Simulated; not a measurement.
Density of states of NbRu (Pm-3m, a = 3.139 Å, b = 3.139 Å, c = 3.139 Å, α = 90.00°, β = 90.00°, γ = 90.00°), in states per eV and primitive cell, averaged over bins of 0.3 eV. Theory: DFT PBEsol, scalar-relativistic, plane waves, PAW.

Cutoff 420 eV; k points 14×14×14 on the computed 2-atom cell (Γ-centred); Gaussian smearing, width 0.10 eV; no spin polarisation.

The cell is relaxed at this level. The states (both spins) are summed by tetrahedra on a 21×21×21 mesh at the self-consistent density. Energies are bin centres; the table starts no lower than −8 eV and ends at 6 eV, or lower where the solved bands end.

It is a metal at this level.

```
E − E_F (eV) total Nb 4d Ru 4d Nb 5s Ru 5s
       -7.60   0.04   0.00   0.00   0.02   0.01
       -7.30   0.08   0.00   0.00   0.04   0.03
       -7.00   0.12   0.00   0.00   0.06   0.04
       -6.70   0.16   0.00   0.00   0.07   0.06
       -6.40   0.20   0.01   0.01   0.09   0.07
       -6.10   0.26   0.02   0.02   0.11   0.09
       -5.80   0.90   0.28   0.29   0.15   0.14
       -5.50   1.99   0.64   0.80   0.24   0.24
       -5.20   2.43   0.79   1.10   0.24   0.23
       -4.90   3.10   1.03   1.57   0.23   0.20
       -4.60   3.22   1.05   1.77   0.18   0.15
       -4.30   1.85   0.64   1.03   0.09   0.05
       -4.00   3.25   1.04   2.11   0.02   0.04
       -3.70   4.21   1.29   2.81   0.01   0.03
       -3.40   2.53   0.77   1.67   0.01   0.03
       -3.10   2.07   0.59   1.36   0.03   0.05
       -2.80   3.31   0.77   2.24   0.07   0.15
       -2.50   3.52   0.88   2.30   0.11   0.14
       -2.20   2.20   0.70   1.16   0.15   0.10
       -1.90   2.04   0.52   1.25   0.11   0.07
       -1.60   1.11   0.30   0.62   0.07   0.05
       -1.30   0.68   0.25   0.28   0.06   0.04
       -1.00   0.62   0.25   0.25   0.04   0.03
       -0.70   0.64   0.28   0.26   0.03   0.02
       -0.40   0.75   0.38   0.30   0.02   0.01
       -0.10   2.41   1.23   1.07   0.05   0.02
        0.20   4.20   2.07   1.92   0.09   0.03
        0.50   3.51   2.04   1.27   0.07   0.04
        0.80   2.99   1.83   0.97   0.04   0.05
        1.10   3.14   1.94   0.98   0.02   0.08
        1.40   2.54   1.45   0.71   0.03   0.22
        1.70   1.29   0.76   0.29   0.03   0.15
        2.00   0.96   0.66   0.18   0.02   0.06
        2.30   1.08   0.78   0.21   0.03   0.05
        2.60   1.57   1.14   0.31   0.04   0.05
        2.90   2.29   1.71   0.45   0.04   0.05
        3.20   2.14   1.61   0.40   0.04   0.04
        3.50   1.49   1.05   0.31   0.04   0.04
        3.80   0.51   0.26   0.13   0.04   0.04
        4.10   0.36   0.15   0.07   0.04   0.04
        4.40   0.71   0.27   0.06   0.23   0.05
        4.70   0.75   0.23   0.05   0.23   0.07
        5.00   0.66   0.17   0.05   0.18   0.08
        5.30   0.62   0.13   0.04   0.16   0.08
        5.60   0.59   0.11   0.04   0.14   0.08
```

The columns after the total are the main Löwdin projections on the occupied valence shells of the potentials; 2 others are left out. The rest of the total lies in those, in shells that are empty in the free atom, which aren't projected, and between the atoms.

Cost: 1 run of about 0.93 core-minutes, on Intel Xeon Processor @ 2.50GHz (Skylake/Cascade Lake) (shared hosts).